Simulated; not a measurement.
# CaF2 (Fluorite) (Fm-3m): convergence with k mesh

Aim: find how far k mesh must go before the results for CaF2 (Fluorite) settle, at PBE. This setting moves, with any that are tied to it; all else stays.

Program: an electronic-structure code. These are calculated values, not measurements. Logs are shortened: lines on timing, memory, paths and dates and some standing lists are left out, and cuts for length are marked.

## (1) The crystal as given

Symmetry: Fm-3m, No. 225, cubic system. Conventional cell: a = 5.462 Å, b = 5.462 Å, c = 5.462 Å, α = 90.00°, β = 90.00°, γ = 90.00°. Ca (site symmetry m-3m) has 8 F at 2.37 Å as nearest neighbours. F (site symmetry -43m) has 4 Ca at 2.37 Å as nearest neighbours.

## (2) With k mesh 3 × 3 × 3

File input.yaml:

```yaml
crystal:
  lattice:
    - [0.0, 2.731, 2.731]
    - [2.731, 0.0, 2.731]
    - [2.731, 2.731, 0.0]
  atoms:
    - { symbol: Ca, position: [0.0, 0.0, 0.0] }
    - { symbol: F, position: [0.75, 0.75, 0.75] }
    - { symbol: F, position: [0.25, 0.25, 0.25] }
hamiltonian:
  xc: pbe
  pseudopotentials: { kind: paw }
kpoints:
  mp_grid: { grid: [3, 3, 3] }
scf:
  occupations: { method: fermi_dirac, width: 0.1 }
output:
  forces: true
  stress: true
  eigenvalues: true
```

Potentials or basis: built-in PAW.

Command:

```
> dft run input.yaml --threads 2 --pin off --max-ram 5632MiB --backend cpu --events-out ev --progress --plain --runs-dir out
```

Wall time 0.47 s (2 threads of AMD EPYC 7R13 (Zen 3), shared host); peak memory 0.31 GiB.

Results:

* Free energy: -3439.8030 eV
* Pressure: 2.2 GPa
* Band gap on the k mesh: 7.46 eV, indirect (least direct gap 7.55 eV)

## (3) With k mesh 4 × 4 × 4

Changes to input.yaml since step 2:

```diff
@@ -13,3 +13,3 @@
 kpoints:
-  mp_grid: { grid: [3, 3, 3] }
+  mp_grid: { grid: [4, 4, 4] }
 scf:
```

Potentials or basis: built-in PAW.

Command:

```
> dft run input.yaml --threads 2 --pin off --max-ram 5632MiB --backend cpu --events-out ev --progress --plain --runs-dir out
```

Wall time 0.37 s (2 threads of AMD EPYC 7R13 (Zen 3), shared host); peak memory 0.31 GiB.

Results:

```
Free energy            : -3439.8038 eV
Pressure               : 2.2 GPa
Band gap on the k mesh : 7.30 eV, indirect (least direct gap 7.56 eV)
```

## (4) With k mesh 5 × 5 × 5

Changes to input.yaml since step 3:

```diff
@@ -13,3 +13,3 @@
 kpoints:
-  mp_grid: { grid: [4, 4, 4] }
+  mp_grid: { grid: [5, 5, 5] }
 scf:
```

Command:

```
> dft run input.yaml --threads 2 --pin off --max-ram 5632MiB --backend cpu --events-out ev --progress --plain --runs-dir out
```

It took 0.38 s on 2 threads of AMD EPYC 7R13 (Zen 3), shared host; peak memory 0.3 GiB.

Results:

```yaml
Free_energy: -3439.8030 eV
Pressure: 2.2 GPa
Band_gap_on_the_k_mesh: 7.36 eV, indirect (least direct gap 7.56 eV)
```

## (5) With k mesh 6 × 6 × 6

Changes to input.yaml since step 4:

```diff
@@ -13,3 +13,3 @@
 kpoints:
-  mp_grid: { grid: [5, 5, 5] }
+  mp_grid: { grid: [6, 6, 6] }
 scf:
```

Command:

```
> dft run input.yaml --threads 2 --pin off --max-ram 5632MiB --backend cpu --events-out ev --progress --plain --runs-dir out
```

It took 0.43 s on 2 threads of AMD EPYC 7R13 (Zen 3), shared host; peak memory 0.32 GiB.

Results:

- Free energy: -3439.8035 eV
- Pressure: 2.2 GPa
- Band gap on the k mesh: 7.30 eV, indirect (least direct gap 7.56 eV)

## (6) With k mesh 8 × 8 × 8

Changes to input.yaml since step 5:

```diff
@@ -13,3 +13,3 @@
 kpoints:
-  mp_grid: { grid: [6, 6, 6] }
+  mp_grid: { grid: [8, 8, 8] }
 scf:
```

Potentials or basis: built-in PAW.

Command:

```
> dft run input.yaml --threads 2 --pin off --max-ram 5632MiB --backend cpu --events-out ev --progress --plain --runs-dir out
```

It took 0.55 s on 2 threads of AMD EPYC 7R13 (Zen 3), shared host; peak memory 0.33 GiB.

The run converged. Its results:

```
Free energy            : -3439.8034 eV
Pressure               : 2.2 GPa
Band gap on the k mesh : 7.30 eV, indirect (least direct gap 7.56 eV)
```

## (7) With k mesh 10 × 10 × 10

Changes to input.yaml since step 6:

```diff
@@ -13,3 +13,3 @@
 kpoints:
-  mp_grid: { grid: [8, 8, 8] }
+  mp_grid: { grid: [10, 10, 10] }
 scf:
```

Command:

```
> dft run input.yaml --threads 2 --pin off --max-ram 5632MiB --backend cpu --events-out ev --progress --plain --runs-dir out
```

Wall time 0.7 s (2 threads of AMD EPYC 7R13 (Zen 3), shared host); peak memory 0.34 GiB.

It converged, with:

```yaml
Free_energy: -3439.8034 eV
Pressure: 2.2 GPa
Band_gap_on_the_k_mesh: 7.30 eV, indirect (least direct gap 7.56 eV)
```

## (8) With k mesh 12 × 12 × 12

Changes to input.yaml since step 7:

```diff
@@ -13,3 +13,3 @@
 kpoints:
-  mp_grid: { grid: [10, 10, 10] }
+  mp_grid: { grid: [12, 12, 12] }
 scf:
```

Command:

```
> dft run input.yaml --threads 2 --pin off --max-ram 5632MiB --backend cpu --events-out ev --progress --plain --runs-dir out
```

Run time: 0.88 s. Hardware: 2 threads of AMD EPYC 7R13 (Zen 3), shared host; peak memory 0.37 GiB.

The run converged. Its results:

```
Free energy            : -3439.8034 eV
Pressure               : 2.2 GPa
Band gap on the k mesh : 7.30 eV, indirect (least direct gap 7.56 eV)
```

## (9) With k mesh 14 × 14 × 14

Changes to input.yaml since step 8:

```diff
@@ -13,3 +13,3 @@
 kpoints:
-  mp_grid: { grid: [12, 12, 12] }
+  mp_grid: { grid: [14, 14, 14] }
 scf:
```

Potentials or basis: built-in PAW.

Command:

```
> dft run input.yaml --threads 2 --pin off --max-ram 5632MiB --backend cpu --events-out ev --progress --plain --runs-dir out
```

The program printed:

```text
Warning: RAYON_NUM_THREADS=2 ignored (pool sized by the plan → 2); use --threads N
Engine: dft, x86_64-unknown-linux-gnu
Pseudopotentials: kind: paw
Pseudopotential: Ca, paw, valence charge 10, recommended cutoff 420 eV (normal), Ca.paw
Pseudopotential: F, paw, valence charge 7, recommended cutoff 420 eV (normal), F.paw
Functional definition: PBE
  parameter kappa = 0.804
  parameter beta = 0.06672455060314922
  exchange = pbe_x(kappa = kappa, mu = beta*pi^2/3)
  correlation = pbe_c(beta = beta)
Crystal: 3 atoms, lattice volume = 40.738 Å³
Basis set: ecut = 420 eV, 821 PW (Γ), exchange–correlation on 54×54×54 points (8 copies of the dense FFT grid, shifted against one another)
Bands: 16, of which v1, the nominal top of the filled ones, is band 12 counted from 1 (11 counted from 0)
Symmetry: 48 space group operations
Space group: Fm-3m (ITA 225), of the structure as read, at distance tolerance 3.4e-5 Å
k-points: 104 of 2744
Non-local potential: Ca, projectors of the file, l = 0: 3, l = 1: 2, l = 2: 2
Non-local potential: F, projectors of the file, l = 0: 2, l = 1: 2, l = 2: 1
PAW form: soft (Blöchl's): semilocal exchange-correlation on the pseudo side does not see the compensation charge
PAW one-centre angular grid: Ca, 110 points (default); XC on 64 Gauss nodes
PAW one-centre angular grid: F, 110 points (default); XC on 64 Gauss nodes
Initial density: superposition of atomic densities (neutral atoms: chi_scale 0, normalization atom), corrected by the library's trained network
Initial wavefunctions: pseudopotential atomic-orbital guess
Functional: x = pbe(κ = 0.804, μ = 0.2195149727645171), c = pbe(β = 0.06672455060314922)
SCF iter   1: F=—  HF=-3439.803270 eV  |F-HF|=—  |Δ(HF+E_count)|=         —  Δρ=9.31e-4  dr2=2.28e-4  ethr=1.77e-3  ⟨swp⟩=6.6  Hψ=10175  notcnv=0
preconditioner: auto → none  [insulator: Δε(μ)=7.307 eV  Ē_g=18.425 eV  σ=0.100 eV  W_gap=1.00  n_scr=14 (ndim 8)  ℏωp=27.3 eV  f_vac=0.118  D(μ)=0.00/eV (n_scr^D=0)  ε∞_Penn≈3.2]
SCF iter   2: F=—  HF=-3439.803617 eV  |F-HF|=—  |Δ(HF+E_count)|=   3.47e-4  Δρ=1.19e-3  dr2=4.18e-4  ethr=9.51e-7  ⟨swp⟩=2.1  Hψ=3745  notcnv=0
SCF iter   3: F=—  HF=-3439.803540 eV  |F-HF|=—  |Δ(HF+E_count)|=   7.71e-5  Δρ=4.01e-4  dr2=5.27e-5  ethr=9.51e-7  ⟨swp⟩=2.0  Hψ=2288  notcnv=0
SCF iter   4: F=—  HF=-3439.803311 eV  |F-HF|=—  |Δ(HF+E_count)|=   2.29e-4  Δρ=6.91e-5  dr2=1.12e-6  ethr=2.20e-7  ⟨swp⟩=2.0  Hψ=2590  notcnv=0
SCF iter   5: F=—  HF=-3439.803315 eV  |F-HF|=—  |Δ(HF+E_count)|=   3.73e-6  Δρ=2.33e-5  dr2=1.47e-7  ethr=4.65e-9  ⟨swp⟩=2.2  Hψ=2852  notcnv=0
SCF iter   6: F=-3439.803314 eV  HF=-3439.803315 eV  |F-HF|=1.55e-8  |Δ(HF+E_count)|=   2.33e-8  Δρ=7.90e-6  dr2=2.02e-8  ethr=4.17e-10  ⟨swp⟩=4.6  Hψ=6361  notcnv=0
SCF 1 converged in 6 iterations: F = -3439.803314 eV  dr2 = 2.02e-8
SCF converged after 6 iterations
Free energy (F): -3439.803314 eV
Harris-Foulkes:  -3439.803315 eV  (|F-HF|=1.55e-8)
Internal energy: -3439.803314 eV  (E = F + TS)
E sigma→0 (E₀):  -3439.803314 eV
Fermi energy:    7.190546 eV
--- Per-component energies (eV) ---
  E_band       = -186.474504
  E_kinetic    = 694.023992
  E_local      = -1788.712710  (includes V_loc(G=0)·N_el)
  E_nonlocal   = 210.136987
  E_hartree    = 636.789471
  E_xc         = -299.060972
  E_vxc        = -378.629152  (∫ρ·V_xc dr)
  E_paw        = -1259.593828  (= ΣΔE_a)
  E_vpaw       = -196.872187  (= ΣTr[D̂ρ^β])
  E_aug_tail   = 0.004108  (compensation charges beyond the density's cutoff)
  E_ewald      = -1633.390363
  E_smearing   = -0.000000  (= −TS)
  E_closure    = 0.000000  (closes the sum)
  Σ components = -3439.803314   (vs F -3439.803314, Δ=0.00e0)
--- Forces (eV/Å), atoms counted from 1 ---
  atom   1  Ca    -0.00000000     0.00000000     0.00000000
  atom   2  F      0.00000000     0.00000000     0.00000000
  atom   3  F      0.00000000     0.00000000    -0.00000000
  max |Σ_I F_I| component: 1.62e-17 eV/Å
--- Stress (GPa, compression-positive) ---
        2.203734      -0.000000      -0.000000
        0.000000       2.203734      -0.000000
       -0.000000       0.000000       2.203734
  P = ⅓ Tr σ = 2.2037 GPa (22.037 kbar)
--- Band table (eV; the first three rows and the last of 104) ---
  k-point 0: bands = ["-32.7057", "-16.6004", "-15.8325", "-13.6442", "-13.6442", "-13.6442", "1.2227", "1.2227", "1.2227", "3.0718", "3.0718", "3.0718", "10.6272", "12.4974", "12.4974", "14.5514"]
  k-point 1: bands = ["-32.7041", "-16.6148", "-15.8447", "-13.6462", "-13.6462", "-13.6213", "1.2467", "1.2467", "1.2664", "3.0083", "3.0473", "3.0473", "10.7637", "12.5084", "12.5084", "14.4987"]
  k-point 2: bands = ["-32.6995", "-16.6503", "-15.8845", "-13.6520", "-13.6520", "-13.5558", "1.3140", "1.3140", "1.3858", "2.8431", "2.9794", "2.9794", "11.1376", "12.5391", "12.5391", "14.3654"]
  k-point 103: bands = ["-32.6617", "-16.6692", "-16.4970", "-13.7498", "-13.3950", "-13.2292", "1.0081", "1.2707", "2.1459", "2.4307", "3.0432", "3.2425", "11.7556", "13.0957", "13.1480", "13.3955"]
```

Run time: 1.3 s. Hardware: 2 threads of AMD EPYC 7R13 (Zen 3), shared host; peak memory 0.39 GiB.

What came out:

```
Free energy            : -3439.8033 eV
Pressure               : 2.2 GPa
Band gap on the k mesh : 7.30 eV, indirect (least direct gap 7.56 eV)
```

## (10) The series at a glance

```tsv
k mesh	energy less the tightest run, at zero smearing (meV/atom)	gap on the mesh (eV)	SCF cycles	CPU time (s)	peak memory (GiB)
3 × 3 × 3	0.11	7.456	7	0.47	0.31
4 × 4 × 4	-0.17	7.301	6	0.54	0.31
5 × 5 × 5	0.11	7.362	6	0.57	0.3
6 × 6 × 6	-0.05	7.301	6	0.67	0.32
8 × 8 × 8	-0.04	7.301	6	0.9	0.33
10 × 10 × 10	-0.02	7.301	6	1.2	0.34
12 × 12 × 12	-0.02	7.301	6	1.6	0.37
14 × 14 × 14	0.00	7.301	6	2.2	0.39
```

Against the tightest run, the energy stays within 1 meV/atom from 3 × 3 × 3 on; the gap on the mesh stays within 0.01 eV from 6 × 6 × 6 on. Meshes of other sizes hit other points, so gaps and Fermi surfaces needn't settle smoothly. The tightest run that finished is the yardstick and may itself not be fully converged.
